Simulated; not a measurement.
AlCu3:

```
Cu Al
1.0
     0.00000    2.88801    2.88801
     2.88801    0.00000    2.88801
     2.88801    2.88801    0.00000
Cu Al
3 1
Cartesian
  4.3320 4.3320 4.3320
  1.4440 1.4440 1.4440
  2.8880 2.8880 2.8880
  0.0000 0.0000 0.0000
```

The cell comes from a database or a generator and needn't be the stable form of this composition.

```yaml
Program: an electronic-structure code
Task: single point
Functional: PBE
Potentials_or_basis: built-in PAW
Cutoff: "420 eV (not typed: the program's choice for these potentials)"
k_mesh: 8 × 8 × 8
Occupations: fermi-dirac, width 0.05 eV
Spin: no spin polarisation
```

On this cell: pressure 5.8 GPa; largest force zero by symmetry; band gap on the k mesh none (metal or under the smearing width).

The same run follows on a disturbed copy (atoms moved at random, drawn with an rms of 0.05 Å):

```
CELL_PARAMETERS angstrom
0.00000 2.88801 2.88801
2.88801 0.00000 2.88801
2.88801 2.88801 0.00000
ATOMIC_POSITIONS crystal
Cu 0.75721 0.75143 0.74816
Cu 0.25563 0.25694 0.25137
Cu 0.48943 0.49828 0.51088
Al 0.99419 0.98404 0.00658
```

**Question.** What does the disturbed cell give?

**Answer.** The energy (extrapolated to zero smearing) moves by +13.3 meV/atom; pressure 6.4 GPa; largest force 0.721 eV/Å; band gap on the k mesh none (metal or under the smearing width).

Forces in eV/Å, atoms in the order of the input:
```
Cu  -0.003 -0.139 -0.493
Cu  -0.172 -0.063 -0.551
Cu  -0.123  0.126  0.392
Al   0.298  0.076  0.652
```

Stress tensor (GPa, compression positive):
```
6.55 0.03 0.18
0.03 6.53 0.20
0.18 0.20 6.08
```

Time and hardware: of two timed runs behind this (PBE single point; inputs of 4 atoms), the shorter took 1.5 s of wall time and the longer 13 s, on 2 threads of Arm Neoverse V2. Launch command: `dft run input.yaml --threads 2 --pin off --max-ram 5120MiB --backend cpu --events-out ev --progress --plain --runs-dir out`. The hosts were shared, and the program was a development build.
